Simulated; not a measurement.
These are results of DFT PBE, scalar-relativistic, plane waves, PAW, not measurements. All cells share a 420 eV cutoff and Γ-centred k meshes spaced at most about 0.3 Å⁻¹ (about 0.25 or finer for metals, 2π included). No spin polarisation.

All energies are static (0 K, no zero-point motion).

Two forms of LaAl3 were relaxed alike.

A.

```cif
data_structure
_symmetry_space_group_name_H-M 'Fm-3m'
_symmetry_Int_Tables_number 225
_cell_length_a 7.0158
_cell_length_b 7.0158
_cell_length_c 7.0158
_cell_angle_alpha 90.000
_cell_angle_beta 90.000
_cell_angle_gamma 90.000
_cell_volume 345.32
loop_
_atom_site_label
_atom_site_type_symbol
_atom_site_symmetry_multiplicity
_atom_site_Wyckoff_symbol
_atom_site_fract_x
_atom_site_fract_y
_atom_site_fract_z
_atom_site_occupancy
La1 La 4 a 0.00000 0.00000 0.00000 1
Al1 Al 8 c 0.25000 0.25000 0.75000 1
Al2 Al 4 b 0.50000 0.00000 0.00000 1
```

B.

```cif
data_structure
_symmetry_space_group_name_H-M 'P6_3/mmc'
_symmetry_Int_Tables_number 194
_cell_length_a 6.6914
_cell_length_b 6.6914
_cell_length_c 4.6202
_cell_angle_alpha 90.000
_cell_angle_beta 90.000
_cell_angle_gamma 120.000
_cell_volume 179.16
loop_
_atom_site_label
_atom_site_type_symbol
_atom_site_symmetry_multiplicity
_atom_site_Wyckoff_symbol
_atom_site_fract_x
_atom_site_fract_y
_atom_site_fract_z
_atom_site_occupancy
La1 La 2 c 0.33333 0.66667 0.25000 1
Al1 Al 6 h 0.86206 0.72411 0.25000 1
```

Problem. Which would you expect to be lower, and how large is the difference?

Solution. B is lower, by 0.32 eV/atom. A has the BiF3 (D0_3) type, space group Fm-3m (No. 225), 21.6 Å³/atom and no gap on its mesh; B has the Ni3Sn (D0_19) type, space group P6_3/mmc (No. 194), 22.4 Å³/atom and no gap. Counting all near atoms (those within 1.25 times the shortest distance at each site; a plus sign parts nearer from farther groups), A has La 8+6, Al 8+6 and B has La 12, Al 6+4. The lower one is the more open, so pressure narrows the difference. Origin: A, invented; B, reached from a Materials Project cell.

Cells relaxed within their symmetry can be saddle points.
